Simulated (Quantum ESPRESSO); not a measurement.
# VO2: single point with PBE

VO2:

```xyz
3
Lattice="2.5121 -1.5336 0.0000 2.5121 1.5336 0.0000 -1.5529 0.0000 4.8032" Properties=species:S:1:pos:R:3 pbc="T T T"
V     0.0000    0.0000    0.0000
O     0.0740    0.0000    3.8374
O     3.3972    0.0000    0.9658
```

The cell comes from a database or a generator and needn't be the stable form of this composition.

```
Program             : Quantum ESPRESSO 7.5
Task                : single point
Functional          : PBE
Potentials or basis : SSSP 1.3 efficiency PBE
Cutoff              : 748 eV
Density cutoff      : 5987 eV
k mesh              : 10 × 10 × 6
Occupations         : fermi-dirac, width 0.05 eV
Spin                : collinear spin, ferromagnetic start
Starting moments    : [2.0, 0.0, 0.0] μB
```

The pressure is -7.6 GPa, the largest force is 0.520 eV/Å and the band gap on the k mesh is none (metal or under the smearing width). The net moment is 1.00 μB per cell, the absolute moment is 1.20 μB per cell and the site moments are V +0.83; O -0.04 μB. The valence electrons inside the program's atomic spheres are V 9.44; O 5.21.

Forces on the atoms (eV/Å):
```
V    0.000  0.000  0.000
O    0.226  0.000  0.469
O   -0.226  0.000 -0.469
```

Stress tensor (GPa, compression positive):
```
 -7.75   0.00  -1.84
  0.00 -11.87   0.00
 -1.84   0.00  -3.21
```

Levels at points of the mesh, in eV from the Fermi level:
Spin up:
```
              k point  band 10  band 11  band 12  band 13  band 14  band 15  band 16  band 17
   (0.00, 0.00, 0.00)    -2.18    -2.09    -1.99    -0.67    -0.56     1.09     3.46     3.83
  (0.00, 0.00, -0.50)    -3.04    -2.22    -2.12    -0.67    -0.56     1.11     3.48     3.87
  (0.00, -0.50, 0.00)    -4.10    -3.16    -2.72    -0.20     0.15     0.50     2.80     3.72
 (0.00, -0.50, -0.50)    -3.63    -3.23    -2.49    -0.28     0.07     0.49     2.88     3.77
 (-0.50, -0.50, 0.00)    -3.73    -3.62    -2.61    -0.61     0.25     0.58     3.36     3.38
(-0.50, -0.50, -0.50)    -4.14    -3.54    -2.83    -0.44     0.25     0.59     3.21     3.33
```
Spin down:
```
              k point  band 9  band 10  band 11  band 12  band 13  band 14  band 15  band 16
   (0.00, 0.00, 0.00)   -5.54    -2.27    -2.16    -2.06     0.40     0.65     2.28     3.87
  (0.00, 0.00, -0.50)   -5.20    -3.10    -2.31    -2.19     0.41     0.67     2.23     3.88
  (0.00, -0.50, 0.00)   -4.75    -3.93    -3.20    -2.77     0.93     1.33     1.66     3.33
 (0.00, -0.50, -0.50)   -4.77    -3.46    -3.27    -2.55     0.74     1.33     1.67     3.39
 (-0.50, -0.50, 0.00)   -4.60    -3.65    -3.53    -2.66     0.85     1.20     1.49     3.89
(-0.50, -0.50, -0.50)   -4.42    -3.94    -3.57    -2.88     1.00     1.19     1.50     3.80
```

Wall time 4.3 min on 2 MPI ranks on Arm Neoverse N1, with other jobs on the host, peak memory 0.48 GiB a rank.

Caveat: semilocal functionals often make such compounds metallic where correlation or magnetic order opens a gap, which also shifts bond lengths. With open d or f shells a metallic result of PBE can be an artefact of self-interaction; +U or a hybrid may open a gap.
